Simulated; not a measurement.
input.yaml

```yaml
crystal:
  lattice:
    - [3.2836, -2.2339, 0.0]
    - [3.2836, 2.2339, 0.0]
    - [0.0, 0.0, 8.6938]
  atoms:
    - { symbol: Br, position: [0.861, 0.139, 0.1114] }
    - { symbol: Br, position: [0.639, 0.361, 0.6114] }
    - { symbol: Br, position: [0.139, 0.861, 0.8886] }
    - { symbol: Br, position: [0.361, 0.639, 0.3886] }
hamiltonian:
  xc: revpbe
  pseudopotentials:
    kind: paw
    paw:
      Br: "pseudopotentials/Br.paw"
basis:
  ecutwfc: 420
  fft_grid_basis: typed
kpoints:
  mp_grid: { grid: [5, 5, 2], shift: [0, 0, 0] }
magnetization:
  spin_polarized: false
scf:
  occupations: { method: fermi_dirac, width: 0.05 }
relax:
  max_steps: 60
  f_tol: 0.01
  cell: {}
```

Output

```
Engine: dft, x86_64-unknown-linux-gnu
Pseudopotentials: kind: paw
Pseudopotential: Br, paw, valence charge 7, recommended cutoff 420 eV (normal) 
Functional definition: revPBE
  parameter kappa = 1.245
  parameter beta = 0.06672455060314922
  exchange = pbe_x(kappa = kappa, mu = beta*pi^2/3)
  correlation = pbe_c(beta = beta)
Crystal: 4 atoms, lattice volume = 127.542 Å³
Basis set: ecut = 420 eV, 2509 PW (Γ), exchange–correlation on 54×54×120 points (8 copies of the dense FFT grid, shifted against one another)
Bands: 18, of which v1, the nominal top of the filled ones, is band 14 counted from 1 (13 counted from 0)
Symmetry: 8 space group operations
Space group: Cmce (ITA 64), of the structure as read, at distance tolerance 5.0e-5 Å
k-points: 18 of 50
Non-local potential: Br, projectors of the file, l = 0: 2, l = 1: 2, l = 2: 2
PAW form: soft (Blöchl's): semilocal exchange-correlation on the pseudo side does not see the compensation charge
PAW frozen core: Br, regenerated for the run's functional, and the local potential with it (the file was generated under x = pbe(κ = 0.804, μ = 0.2195149727645171), c = pbe(β = 0.06672455060314922))
PAW one-centre angular grid: Br, 110 points (default); XC on 64 Gauss nodes
Initial density: superposition of atomic densities (neutral atoms: chi_scale 0, normalization atom), corrected by the library's trained network
Initial wavefunctions: pseudopotential atomic-orbital guess
Functional: x = revpbe(κ = 1.245, μ = 0.2195149727645171), c = pbe(β = 0.06672455060314922)
SCF iter   1: F=—  HF=-11150.363949 eV  |F-HF|=—  |Δ(HF+E_count)|=         —  Δρ=2.10e-3  dr2=5.36e-3  ethr=1.77e-3  ⟨swp⟩=6.5  Hψ=1916  notcnv=0
SCF iter   2: F=—  HF=-11150.365727 eV  |F-HF|=—  |Δ(HF+E_count)|=   1.78e-3  Δρ=1.15e-3  dr2=1.74e-3  ethr=1.92e-5  ⟨swp⟩=2.3  Hψ=697  notcnv=0
SCF iter   3: F=—  HF=-11150.366586 eV  |F-HF|=—  |Δ(HF+E_count)|=   8.59e-4  Δρ=2.01e-4  dr2=5.69e-5  ethr=6.22e-6  ⟨swp⟩=2.3  Hψ=517  notcnv=0
SCF iter   4: F=—  HF=-11150.366685 eV  |F-HF|=—  |Δ(HF+E_count)|=   9.88e-5  Δρ=5.38e-5  dr2=4.94e-6  ethr=2.03e-7  ⟨swp⟩=2.0  Hψ=544  notcnv=0
SCF iter   5: F=—  HF=-11150.366700 eV  |F-HF|=—  |Δ(HF+E_count)|=   1.53e-5  Δρ=1.73e-5  dr2=3.04e-7  ethr=1.76e-8  ⟨swp⟩=2.0  Hψ=566  notcnv=0
SCF iter   6: F=-11150.366702 eV  HF=-11150.366702 eV  |F-HF|=2.66e-8  |Δ(HF+E_count)|=   2.11e-6  Δρ=2.79e-6  dr2=9.38e-9  ethr=3.57e-10  ⟨swp⟩=5.1  Hψ=1369  notcnv=0
SCF 1 converged in 6 iterations: F = -11150.366702 eV  dr2 = 9.38e-9
relax step   1: F+E_penalty+E_count = -11150.36670204 eV  Δ(F+E_penalty+E_count) = +0.000e0 eV  max|allowed force component| = 6.477e-1 eV/Å  Δτ_max = 0.0000 Å  P = +3.547 GPa  Ω = 127.542 Å³  (6 SCF iters, dr2 threshold 1.00e-7 eV, accepted)
...
SCF iter   2: F=—  HF=-11150.839639 eV  |F-HF|=—  |Δ(HF+E_count)|=   3.05e-5  Δρ=4.26e-6  dr2=6.29e-9  ethr=8.14e-11  ⟨swp⟩=3.1  Hψ=785  notcnv=0
SCF iter   3: F=—  HF=-11150.839639 eV  |F-HF|=—  |Δ(HF+E_count)|=   3.83e-8  Δρ=7.81e-7  dr2=6.64e-10  ethr=2.25e-11  ⟨swp⟩=2.0  Hψ=576  notcnv=0
SCF iter   4: F=—  HF=-11150.839639 eV  |F-HF|=—  |Δ(HF+E_count)|=   1.40e-9  Δρ=2.03e-7  dr2=1.00e-10  ethr=2.37e-12  ⟨swp⟩=2.0  Hψ=504  notcnv=0
SCF iter   5: F=-11150.839639 eV  HF=-11150.839639 eV  |F-HF|=1.27e-11  |Δ(HF+E_count)|=  3.09e-11  Δρ=6.52e-8  dr2=9.40e-12  ethr=1.00e-12  ⟨swp⟩=5.0  Hψ=1309  notcnv=0
SCF 21 converged in 5 iterations: F = -11150.839639 eV  dr2 = 9.40e-12
relax step  21: F+E_penalty+E_count = -11150.83963936 eV  Δ(F+E_penalty+E_count) = -1.291e-4 eV  max|allowed force component| = 1.477e-3 eV/Å  Δτ_max = 0.0000 Å  P = +0.012 GPa  Ω = 223.629 Å³  stress off target by 2.95e-2 GPa  SCF on the basis re-selected at this cell (its energy is not comparable with the rows above)  (5 SCF iters)
basis re-selected at this cell: Δ(F+E_penalty+E_count) = -1.291e-4 eV, ΔP = -0.002 GPa vs the last step (what re-selecting the basis moved, of the pressure what is left beyond the Pulay correction that the steps carried, after the strain that the cell walked since its last selection, with what the two solves' SCF thresholds leave and, on support functions, any second-order correction that the steps lacked; it is no measure of the basis error at this ecutwfc). The dense FFT grid was sized anew with the basis: this SCF ran on 40×40×60 points, the steps before it on 40×40×64, so part of this shift can come from that change (see relax.cell in the input reference). This SCF's stress stands 2.95e-2 GPa from its target on what of the cell is left free (relax.cell.stress_tol is 5.00e-2 GPa) and its largest allowed force component is 1.48e-3 eV/Å (relax.f_tol is 1.00e-2 eV/Å): within both
SCF converged after 5 iterations
Free energy (F): -11150.839639 eV
Harris-Foulkes:  -11150.839639 eV  (|F-HF|=1.27e-11)
Internal energy: -11150.839639 eV  (E = F + TS)
E sigma→0 (E₀):  -11150.839639 eV
Entropy (-TS):   -0.000000 eV (-0.000 meV/atom)
Fermi energy:    -0.929237 eV
--- Per-component energies (eV) ---
  E_band       = -198.218946
  E_kinetic    = 525.043981
  E_local      = -1439.096382  (includes V_loc(G=0)·N_el)
  E_nonlocal   = 278.913615
  E_hartree    = 444.137751
  E_xc         = -1052.867973
  E_vxc        = -404.473593  (∫ρ·V_xc dr)
  E_paw        = -9003.823880  (= ΣΔE_a)
  E_vpaw       = -46.882110  (= ΣTr[D̂ρ^β])
  E_aug_tail   = 0.000000  (compensation charges beyond the density's cutoff)
  E_ewald      = -902.976168
  E_core_change = -0.170584  (= ΣΔE_core)
  E_smearing   = -0.000000  (= −TS)
  E_closure    = 0.000000  (closes the sum)
  Σ components = -11150.839639   (vs F -11150.839639, Δ=0.00e0)
--- Forces (eV/Å), atoms counted from 1 ---
  atom   1  Br    -0.00000000    -0.00114019    -0.00147691
  atom   2  Br     0.00000000     0.00114019    -0.00147691
  atom   3  Br     0.00000000     0.00114019     0.00147691
  atom   4  Br    -0.00000000    -0.00114019     0.00147691
  max |Σ_I F_I| component: 5.42e-20 eV/Å
--- Stress (GPa, compression-positive) ---
        0.029497       0.000000      -0.000000
        0.000000       0.005842      -0.000000
       -0.000000      -0.000000       0.000582
  P = ⅓ Tr σ = 0.0120 GPa (0.120 kbar)
--- Relaxed structure (17 steps of the walk, 17 accepted, 4 SCFs on fresh bases) ---
  F+E_penalty+E_count = -11150.83963936 eV   max|allowed force component| = 1.477e-3 eV/Å   (the final SCF, on the basis selected at the relaxed cell)
  cell:  # Å, volume = 223.6294 Å³
    - [5.285467360834459, -2.3583810175001245, 1.2689007201195417e-32]
    - [5.285467360834459, 2.3583810175001245, -1.859344290319615e-32]
    - [-2.4968093161573297e-34, -6.08718753564527e-32, 8.970187025100264]
  atoms:
    - { symbol: Br, position: [0.8766682430667735, 0.12333175693322651, 0.11439502394897412] }
    - { symbol: Br, position: [0.6233317569332265, 0.3766682430667735, 0.6143950239489742] }
    - { symbol: Br, position: [0.12333175693322651, 0.8766682430667735, 0.885604976051026] }
    - { symbol: Br, position: [0.3766682430667735, 0.6233317569332265, 0.3856049760510258] }
```

Run time: the revPBE relaxation behind this (4 atoms in its input) took 77 s (wall time) on one thread (processor not recorded). The program was a development build.
